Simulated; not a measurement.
# SCF log, LiCrS$_{2}$

LiCrS$_{2}$ is taken as an experimental structure (space group P-3m1, primitive cell doubled), 8 atoms in the cell. Source: COD entry 4344371; it may be a high-temperature, high-pressure or metastable form.

All numbers below come from DFT, r2SCAN, PAW, plane waves, scalar-relativistic.

Input file:

```yaml
crystal:
  lattice:
    - [-3.45599836, 0.0, -6.02]
    - [1.72799918, -2.99298237, 0.0]
    - [-3.45599836, 0.0, 6.02]
  atoms:
    - { symbol: Cr, position: [0.0, 0.0, 0.0], spin: 0.3 }
    - { symbol: Cr, position: [0.5, 0.0, 0.5], spin: 0.3 }
    - { symbol: S, position: [0.72098333, 0.33333333, 0.94568333] }
    - { symbol: S, position: [0.22098333, 0.33333333, 0.44568333] }
    - { symbol: S, position: [0.77901667, 0.66666667, 0.55431667] }
    - { symbol: S, position: [0.27901667, 0.66666667, 0.05431667] }
    - { symbol: Li, position: [0.75, 0.0, 0.25] }
    - { symbol: Li, position: [0.25, 0.0, 0.75] }
magnetization:
  spin_polarized: true
hamiltonian:
  xc: r2scan
  pseudopotentials: { kind: paw }
basis:
  ecutwfc: 500
kpoints:
  mp_grid: { grid: [3, 6, 3] }
scf:
  occupations: { method: gaussian, width: 0.02 }
  lower_state_search: "off"
output:
  forces: true
  stress: true
```

What the program printed (shortened):

```
Warning: crystal.symmetry: narrowed to the stabiliser of the k-point mesh — unitary ops 8 → 4; excluded 4 operations that carry a point of the 3×6×3 mesh (shift [0, 0, 0]) off the mesh (the run samples exactly the mesh kpoints.mp_grid names, as under crystal.symmetry.detect: false, and its converged state has the mesh's symmetry, not the crystal's; [...]
Pseudopotentials: kind: paw
Pseudopotential: Cr, paw, valence charge 14, recommended cutoff 500 eV (meta_gga), Cr.paw
Pseudopotential: S, paw, valence charge 6, recommended cutoff 500 eV (meta_gga), S.paw
Pseudopotential: Li, paw, valence charge 3, recommended cutoff 500 eV (meta_gga), Li.paw
Functional definition: r2SCAN
Crystal: 8 atoms, lattice volume = 124.539 Å³
Basis set: ecut = 500 eV, 3157 PW (Γ), exchange–correlation on 216×108×216 points (64 copies of the dense FFT grid, shifted against one another)
Bands: 38, of which v1, the nominal top of the filled ones, is band 29 counted from 1 (28 counted from 0)
Symmetry: 4 space group operations
k-points: 28 of 54
Non-local potential: Cr, projectors of the file, l = 0: 3, l = 1: 2, l = 2: 3, l = 3: 1
Non-local potential: S, projectors of the file, l = 0: 2, l = 1: 2, l = 2: 2
Non-local potential: Li, projectors of the file, l = 0: 3, l = 1: 2, l = 2: 1
PAW frozen core: Cr, regenerated for the run's functional (the file was generated under x = pbe(κ = 0.804, μ = 0.2195149727645171), c = pbe(β = 0.06672455060314922))
PAW frozen core: S, regenerated for the run's functional (the file was generated under x = pbe(κ = 0.804, μ = 0.2195149727645171), c = pbe(β = 0.06672455060314922))
Initial density: superposition of atomic densities (chi_scale 0.1, normalization cell, long waves kept (reshape's long-wave potential 0.00 eV rms))
Starting moments: Σ|m| = 0.6 μB on 2 of 8 sites
Initial wavefunctions: pseudopotential atomic-orbital guess
Functional: x = r2scan, c = r2scan; τ floored in thin density (d = 2e-4 eV/Å³)
SCF iter   1: F=-10795.449376 eV  HF=-10806.234807 eV  |F-HF|=1.08e1  |Δ(HF+E_count)|=         —  Δρ=4.70e-2 (↑4.07e-2 ↓4.70e-2)  dr2=1.31e1  dr2_τ=8.13e-2  dr2_m=2.82e-2  M=0.885 μB ∫|m|=0.900 μB  β_m=1.00  ethr=3.10e-3  ⟨swp⟩=7.1  Hψ=8886  notcnv=0
preconditioner: auto → Kerker (q_TF=auto, 2.402 Å⁻¹)  [metal: Δε(μ)=0.005 eV  Ē_g=8.278 eV  σ=0.020 eV  W_gap=0.13  n_scr=38 (ndim 8)  ℏωp=20.5 eV  f_vac=0.000  D(μ)=15.06/eV (n_scr^D=218)]
spin=Collinear: Kerker preconditioning applied to the charge; magnetization (m = ρ↑ − ρ↓) channel mixes plain (no charge-response kernel on spin).
SCF iter   2: F=-10805.796590 eV  HF=-10805.343366 eV  |F-HF|=4.53e-1  |Δ(HF+E_count)|=   8.91e-1  Δρ=3.09e-2 (↑3.09e-2 ↓2.67e-2)  dr2=5.62e-1  dr2_τ=4.39e-2  dr2_m=7.08e-1  M=2.078 μB ∫|m|=2.098 μB  β_m=1.00  ethr=3.10e-3  ⟨swp⟩=3.0  Hψ=4932  notcnv=0  defer=112  κ⁻¹=1.0e0(r=1)
preconditioner: auto → Resta (q_TF=auto, 2.402 Å⁻¹)  ε∞=8.2  [insulator: Δε(μ)=0.050 eV  Ē_g=7.659 eV  σ=0.020 eV  W_gap=0.79  n_scr=38 (ndim 8)  ℏωp=20.5 eV  f_vac=0.000  D(μ)=6.89/eV (n_scr^D=64)  ε∞_Penn≈8.2]
spin=Collinear: Resta preconditioning applied to the charge; magnetization (m = ρ↑ − ρ↓) channel mixes plain (no charge-response kernel on spin).
SCF iter   3: F=-10807.191710 eV  HF=-10805.714980 eV  |F-HF|=1.48e0  |Δ(HF+E_count)|=   3.72e-1  Δρ=4.36e-2 (↑4.36e-2 ↓3.87e-2)  dr2=3.13e-1  dr2_τ=6.48e-2  dr2_m=1.79e0  M=4.180 μB ∫|m|=4.199 μB  β_m=1.00  ethr=9.69e-4  ⟨swp⟩=2.0  Hψ=3975  notcnv=0  defer=112  κ⁻¹=4.7e-3(r=2)
SCF iter   4: F=-10808.855296 eV  HF=-10806.488599 eV  |F-HF|=2.37e0  |Δ(HF+E_count)|=   7.74e-1  Δρ=3.26e-2 (↑3.24e-2 ↓3.26e-2)  dr2=1.11e-1  dr2_τ=3.97e-2  dr2_m=1.17e0  M=5.852 μB ∫|m|=5.883 μB  β_m=1.00  ethr=5.39e-4  ⟨swp⟩=2.5  Hψ=4428  notcnv=0  defer=112  κ⁻¹=2.2e-3(r=3)
SCF iter   5: F=-10809.131584 eV  HF=-10807.174063 eV  |F-HF|=1.96e0  |Δ(HF+E_count)|=   6.85e-1  Δρ=7.15e-3 (↑7.08e-3 ↓7.15e-3)  dr2=3.34e-2  dr2_τ=2.10e-3  dr2_m=4.86e-2  M=6.000 μB ∫|m|=6.117 μB  β_m=1.00  ethr=1.92e-4  ⟨swp⟩=2.5  Hψ=4883  notcnv=0  defer=152  κ⁻¹=5.2e-4(r=4)
SCF iter   6: F=-10809.207330 eV  HF=-10808.066963 eV  |F-HF|=1.14e0  |Δ(HF+E_count)|=   8.93e-1  Δρ=4.33e-3 (↑4.33e-3 ↓2.21e-3)  dr2=1.15e-2  dr2_τ=4.02e-4  dr2_m=1.01e-2  M=6.000 μB ∫|m|=6.215 μB  β_m=1.20  ethr=5.76e-5  ⟨swp⟩=2.7  Hψ=4376  notcnv=0  defer=152
Mixer restart at iter 6: flushing history
spin-set hold released at iteration 6 (site moments contracting): the magnetisation degrees of freedom join the quasi-Newton model from the next iteration; the mixer history was flushed
SCF iter   7: F=-10809.249039 eV  HF=-10808.601053 eV  |F-HF|=6.48e-1  |Δ(HF+E_count)|=   5.34e-1  Δρ=2.21e-3 (↑2.21e-3 ↓1.38e-3)  dr2=6.37e-3  dr2_τ=1.23e-4  dr2_m=2.07e-3  M=6.000 μB ∫|m|=6.302 μB  β_m=1.20  ethr=1.98e-5  ⟨swp⟩=2.5  Hψ=4678  notcnv=0  defer=152  κ⁻¹=1.0e0(r=1)
SCF iter   8: F=-10809.280707 eV  HF=-10809.068594 eV  |F-HF|=2.12e-1  |Δ(HF+E_count)|=   4.68e-1  Δρ=1.59e-3 (↑1.59e-3 ↓1.01e-3)  dr2=4.34e-3  dr2_τ=6.85e-5  dr2_m=1.01e-3  M=6.000 μB ∫|m|=6.411 μB  β_m=1.20  ethr=1.10e-5  ⟨swp⟩=2.5  Hψ=4417  notcnv=0  defer=152  κ⁻¹=3.8e-2(r=2)
SCF iter   9: F=-10809.297036 eV  HF=-10809.280166 eV  |F-HF|=1.69e-2  |Δ(HF+E_count)|=   2.12e-1  Δρ=6.51e-4 (↑5.09e-4 ↓6.51e-4)  dr2=1.09e-3  dr2_τ=4.01e-5  dr2_m=1.69e-4  M=6.000 μB ∫|m|=6.619 μB  β_m=1.20  ethr=7.48e-6  ⟨swp⟩=3.9  Hψ=5539  notcnv=0  defer=152  κ⁻¹=2.1e-2(r=3)
SCF iter  10: F=-10809.295907 eV  HF=-10809.256605 eV  |F-HF|=3.93e-2  |Δ(HF+E_count)|=   2.36e-2  Δρ=5.28e-4 (↑5.28e-4 ↓3.30e-4)  dr2=3.69e-4  dr2_τ=1.11e-5  dr2_m=1.19e-4  M=6.000 μB ∫|m|=6.650 μB  β_m=1.20  ethr=1.88e-6  ⟨swp⟩=2.1  Hψ=4476  notcnv=0  defer=156  κ⁻¹=1.7e-2(r=4)
SCF iter  11: F=-10809.298189 eV  HF=-10809.295612 eV  |F-HF|=2.58e-3  |Δ(HF+E_count)|=   3.90e-2  Δρ=1.45e-4 (↑1.31e-4 ↓1.45e-4)  dr2=9.84e-5  dr2_τ=1.56e-6  dr2_m=1.22e-6  M=6.000 μB ∫|m|=6.606 μB  β_m=1.20  ethr=6.37e-7  ⟨swp⟩=2.6  Hψ=4366  notcnv=0  defer=156  κ⁻¹=1.8e-3(r=5)
SCF iter  12: F=-10809.298358 eV  HF=-10809.298363 eV  |F-HF|=4.81e-6  |Δ(HF+E_count)|=   2.75e-3  Δρ=8.54e-5 (↑6.17e-5 ↓8.54e-5)  dr2=2.74e-5  dr2_τ=2.98e-7  dr2_m=6.02e-7  M=6.000 μB ∫|m|=6.599 μB  β_m=1.20  ethr=1.70e-7  ⟨swp⟩=2.0  Hψ=3911  notcnv=0  defer=158  κ⁻¹=3.8e-4(r=6)
SCF iter  13: F=-10809.298366 eV  HF=-10809.298365 eV  |F-HF|=8.53e-7  |Δ(HF+E_count)|=   2.78e-6  Δρ=5.47e-5 (↑3.85e-5 ↓5.47e-5)  dr2=7.69e-6  dr2_τ=1.55e-7  dr2_m=9.27e-7  M=6.000 μB ∫|m|=6.600 μB  β_m=1.20  ethr=4.73e-8  ⟨swp⟩=1.9  Hψ=2700  notcnv=0  defer=158  κ⁻¹=2.4e-4(r=7)
SCF iter  14: F=-10809.298368 eV  HF=-10809.298359 eV  |F-HF|=9.22e-6  |Δ(HF+E_count)|=   6.48e-6  Δρ=1.64e-5 (↑1.33e-5 ↓1.64e-5)  dr2=6.94e-7  dr2_τ=3.37e-8  dr2_m=2.62e-8  M=6.000 μB ∫|m|=6.598 μB  β_m=1.20  ethr=1.33e-8  ⟨swp⟩=2.0  Hψ=3590  notcnv=0  defer=158  κ⁻¹=2.0e-5(r=8)
SCF iter  15: F=-10809.298368 eV  HF=-10809.298359 eV  |F-HF|=8.40e-6  |Δ(HF+E_count)|=   5.09e-7  Δρ=1.24e-5 (↑1.24e-5 ↓9.28e-6)  dr2=2.82e-7  dr2_τ=8.82e-9  dr2_m=3.48e-8  M=6.000 μB ∫|m|=6.600 μB  β_m=1.20  ethr=1.20e-9  ⟨swp⟩=2.1  Hψ=3601  notcnv=0  defer=158  κ⁻¹=1.1e-5(r=8)
SCF iter  16: F=-10809.298368 eV  HF=-10809.298364 eV  |F-HF|=4.63e-6  |Δ(HF+E_count)|=   4.31e-6  Δρ=6.68e-6 (↑6.68e-6 ↓4.09e-6)  dr2=5.08e-8  dr2_τ=1.12e-9  dr2_m=1.48e-8  M=6.000 μB ∫|m|=6.599 μB  β_m=1.20  ethr=1.72e-10  ⟨swp⟩=2.0  Hψ=7579  notcnv=0  κ⁻¹=5.2e-6(r=8)
SCF iter  17: F=-10809.298369 eV  HF=-10809.298369 eV  |F-HF|=1.15e-7  |Δ(HF+E_count)|=   4.85e-6  Δρ=1.87e-6 (↑1.69e-6 ↓1.87e-6)  dr2=4.93e-9  dr2_τ=2.82e-10  dr2_m=9.47e-10  M=6.000 μB ∫|m|=6.598 μB  β_m=1.20  ethr=8.75e-11  ⟨swp⟩=4.0  Hψ=7111  notcnv=0  κ⁻¹=4.9e-6(r=8)
SCF iter  18: F=-10809.298369 eV  HF=-10809.298369 eV  |F-HF|=6.97e-9  |Δ(HF+E_count)|=   1.18e-7  Δρ=1.07e-6 (↑1.07e-6 ↓1.07e-6)  dr2=2.11e-9  dr2_τ=1.31e-10  dr2_m=5.42e-11  M=6.000 μB ∫|m|=6.598 μB  ethr=8.50e-12  ⟨swp⟩=3.0  Hψ=5600  notcnv=0
SCF 1 converged in 18 iterations: F = -10809.298369 eV  dr2 = 2.11e-9
  greatest PAW one-centre occupation: 1.000 electrons in one spin orbital (limit 2), on the Cr atom at site 1 (counted from 0), in its partial waves of l = 0
this state was not tested for a lower state beside it, because the mixer in use, unlike msr1, does not test its closes by its own steps (another_mixer; see scf.mixing.algorithm and scf.lower_state_search)
SCF converged after 18 iterations
Magnetization: 6.0000 μB (32.0000 up, 26.0000 down)
Absolute magnetization: 6.5979 μB (∫|ρ↑−ρ↓|, with the PAW one-centre terms)
Spin contamination: 0.1087 ħ² per cell (⟨S²⟩ above its minimum at these occupations)
Per-site moments (μB) at R_I (Å): [(2.7591, 0.9943), (2.7591, 0.9943), (-0.0407, 0.9943), (-0.0407, 0.9943), (-0.0407, 0.9943), (-0.0407, 0.9943), (-7.6341e-5, 1.0699), (-7.6341e-5, 1.0699)]
Free energy (F): -10809.298369 eV
Harris-Foulkes:  -10809.298369 eV  (|F-HF|=6.97e-9)
Internal energy: -10809.298369 eV  (E = F + TS)
E sigma→0 (E₀):  -10809.298369 eV
Fermi energy:    8.345053 eV
--- Per-component energies (eV) ---
  E_band       = -748.688573
  E_kinetic    = 1159.151387
  E_local      = -5229.979473  (includes V_loc(G=0)·N_el)
  E_nonlocal   = 210.709913
  E_hartree    = 2214.235237
  E_xc         = -665.160164
  E_vxc        = -809.594272  (∫ρ·V_xc dr)
  E_paw        = -4891.992435  (= ΣΔE_a)
  E_vpaw       = -551.680406  (= ΣTr[D̂ρ^β])
  E_aug_tail   = 0.000243  (compensation charges beyond the density's cutoff)
  E_vtau       = 44.234060  (kinetic-family band-sum trace: ∫τ·v_τ [+ j·A + Jᵃ·Aᵃ] dr)
  E_ewald      = -3605.279356
  E_core_change = -0.983722  (= ΣΔE_core)
  E_smearing   = -0.000000  (= −TS)
  E_closure    = 0.000000  (closes the sum)
  Σ components = -10809.298369   (vs F -10809.298369, Δ=0.00e0)
--- Forces (eV/Å), atoms counted from 1 ---
  atom   1  Cr     0.00000000     0.00000000     0.00000000
  atom   2  Cr     0.00000000     0.00000000     0.00000000
  atom   3  S     -0.00000014     0.00039239    -0.05387857
  atom   4  S     -0.00000014     0.00039239    -0.05387857
  atom   5  S      0.00000014    -0.00039239     0.05387857
  atom   6  S      0.00000014    -0.00039239     0.05387857
  atom   7  Li     0.00000000     0.00000000     0.00000000
  atom   8  Li     0.00000000     0.00000000     0.00000000
  max |Σ_I F_I| component: 1.39e-17 eV/Å
--- Stress (GPa, compression-positive) ---
        2.281668       0.000000      -0.000001
        0.000000       2.284256      -0.000158
       -0.000001      -0.000164      -0.147644
  P = ⅓ Tr σ = 1.4728 GPa (14.728 kbar)
```

Among 12 converged runs of this cell from various starts and settings, this end is 1.9 meV/atom above the lowest found (antiferromagnetic, site moments Cr1 2.68, Cr2 -2.68 μB, total 0.00 μB per cell, a gap of 1.79 eV on the k-mesh).

Gaps of semilocal functionals run low against measured ones. The mesh has less symmetry than the lattice, which lowers the symmetry of the run.

The run took 44 s on 2 threads of Arm Neoverse V2, with other jobs on the host, peak memory 0.89 GiB.
